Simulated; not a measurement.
TeI: the gap from level to level

A database entry relaxed whole under r2SCAN at zero pressure (C2/m, No. 12):

```yaml
crystal:
  lattice:
    - [8.07550, -2.12076, -0.12909]
    - [8.07550, 2.12076, -0.12909]
    - [-7.93022, 0.00000, 9.84048]
  atoms:
    - { symbol: Te, position: [0.91474, 0.91474, 0.15478] }
    - { symbol: Te, position: [0.08526, 0.08526, 0.84522] }
    - { symbol: Te, position: [0.30127, 0.30127, 0.17933] }
    - { symbol: Te, position: [0.69873, 0.69873, 0.82067] }
    - { symbol: I, position: [0.66517, 0.66517, 0.18957] }
    - { symbol: I, position: [0.33483, 0.33483, 0.81043] }
    - { symbol: I, position: [0.09892, 0.09892, 0.43011] }
    - { symbol: I, position: [0.90108, 0.90108, 0.56989] }
```

Its volume is 41.59 Å³ an atom, +9.5 % against the entry's 37.97, a cell as deposited in COD (1976).

Single points on this cell with plane-wave PAW DFT (r2SCAN 500 eV, hybrids 420 eV; fermi-dirac occupations of width 0.020 eV; no moments): r2SCAN on a 6×6×4 Γ-centred mesh; r2SCAN with spin-orbit coupling on a 2×2×2 Γ-centred mesh.

Task: How do gap, pressure and charges move from level to level?

Result: The runs give:

| level | gap (eV), or kind | pressure (GPa) | Bader charge of Te (e) | Bader charge of I (e) |
| --- | --- | --- | --- | --- |
| r2SCAN | 1.00 | 0.0 | +0.26 | -0.26 |
| r2SCAN with spin-orbit coupling | 0.87 | 0.6 | +0.25 | -0.25 |

Under r2SCAN the gap is 1.00 eV, over mesh and band path. Spin-orbit coupling moves the r2SCAN gap by -0.13 eV.

Caveats: the relaxation kept the start's symmetry; no dispersion correction, so weakly bound layers or chains stand too far apart and gaps read wide; pressure is positive in compression.

Timing: 3 timed runs behind this (inputs of 8 atoms) took 2.5 to 8.8 min of wall time each, on 2 threads of Intel Xeon Platinum 8488C (Sapphire Rapids). Launch command: `dft run input.yaml --threads 2 --pin off --max-ram 5632MiB --backend cpu --events-out ev --progress --plain --runs-dir out`. The hosts were shared with other jobs. The program was a development build.
